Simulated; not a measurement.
RbLuS2: frozen-core PAW against all-electron methods

```
CELL_PARAMETERS angstrom
1.95167 1.10406 7.59693
-2.03932 1.12402 7.61689
-0.02654 -2.34227 7.62419
ATOMIC_POSITIONS crystal
Rb 0.00000 0.00000 0.00000
Lu 0.50000 0.50000 0.50000
S 0.23030 0.23030 0.23030
S 0.76970 0.76970 0.76970
```

Atoms are numbered in the order listed.

Structure: COD 4030790, as refined from experiment and not relaxed. The listed cell was then made from it by scaling, straining or moving an atom.

No spin–orbit coupling, which matters for the heavy atoms here.

Methods: DFT, PBEsol, PAW with the program's default frozen-core files, scalar-relativistic; DFT, PBEsol, all-electron LAPW, scalar-relativistic.

For PAW: a Γ-centred 9×9×9 k mesh, Fermi–Dirac smearing of 0.01 eV, cutoff 420 eV, no spin polarisation; the PAW files were made with PBE, and the program remakes their frozen cores for this functional. LAPW targets a basis error of 1 meV/atom. The runs share mesh, smearing and spin set-up. Plane-wave (PAW) pressures include the program's estimate of the Pulay term.

Stress and pressure are positive in compression.

The change that made this cell: equal xy, yz and zx engineering shear strains of -1 %.

```
             quantity     PAW    LAPW
       pressure (GPa)   -2.04   -2.04
      stress xx (GPa)   -2.03   -2.02
      stress yy (GPa)   -2.26   -2.26
      stress zz (GPa)   -1.84   -1.84
      stress yz (GPa)    0.41    0.41
      stress xz (GPa)    0.53    0.53
      stress xy (GPa)    0.45    0.45
force on S3, z (eV/Å)  -0.196  -0.195
        band gap (eV)       ?       ?
```

Task: Give the missing entry: row "band gap (eV)", column "LAPW".

Result: 2.151.

Task: Give the missing entry: row "band gap (eV)", column "PAW".

Result: 2.182.

Time and hardware: of two timed runs behind this (inputs of 4 atoms), the shorter took 66 s of wall time and the longer 6.9 min, on one thread of Arm Neoverse V2. Launch command: `dft run input.yaml --threads 1 --pin off --max-ram 4096MiB --backend cpu --events-out ev --progress --plain --runs-dir out`. The hosts were shared with other jobs. The program was a development build.
